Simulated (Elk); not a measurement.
# BaZn: levels along high-symmetry lines

```
Ba Zn
1.0
     4.07851    0.00000    0.00000
     0.00000    4.07851    0.00000
     0.00000    0.00000    4.07851
Ba Zn
1 1
Direct
  0.00000 0.00000 0.00000
  0.50000 0.50000 0.50000
```

Atom numbers follow the list: Ba1, Zn2.

The conventional cell has a = 4.079 Å, b = 4.079 Å, c = 4.079 Å, α = 90.00°, β = 90.00°, γ = 90.00°. Ba (atom 1) is surrounded by 8 Zn at 3.53 Å. Around Zn (atom 2) lie 8 Ba at 3.53 Å.

Structure from Materials Project entry mp-902 (possibly hypothetical), not relaxed further.

No spin–orbit coupling, which matters for the heavy atoms here.

Computed with DFT, PBE, all-electron APW+lo, Dirac cores, scalar-relativistic bands (Elk 11.2.3 with local patches).

Numerical set-up: a Γ-centred 7×7×7 k mesh, Fermi–Dirac smearing of 0.0272 eV, R·Kmax = 8 on the mean sphere radius, lmax = 10, no spin polarisation; Elk's stock basis has no local orbital for empty d or f shells, so empty levels can lie too high; no run of a second program bears this one out, and levels, gaps and moments can depend on Elk's basis and start.

Points in fractions of the reciprocal vectors of this cell: Γ (0, 0, 0), X (0, 0.5, 0), M (0.5, 0.5, 0), R (0.5, 0.5, 0.5). The path joins them by straight lines in the order Γ–X–M–Γ–R–X–R–M; legs that retrace an earlier one aren't tabulated. Energies are in eV from the Fermi level.

Task: Is there a gap?

Result: none: bands cross the Fermi level, a metal.

Task: List the levels between -8 and 6 eV at the symmetry points.

Result: 
Γ: -6.90 (×2), -6.84 (×3), -5.27, 0.61 (×2), 3.72 (×3), 5.02 (×3)
X: -6.88, -6.83 (×3), -6.81, -3.24, -1.80, 1.21, 1.72 (×2), 5.28, 5.41
M: -6.89, -6.86 (×3), -6.77, -3.69, 0.80 (×2), 1.07, 3.29 (×2), 4.65, 5.04
R: -6.82 (×3), -6.76 (×2), -1.87, -1.16 (×3), 5.83 (×3)

Cost: the Elk run behind this (2 atoms in its input) took 53 s of wall time on one thread (processor not recorded).
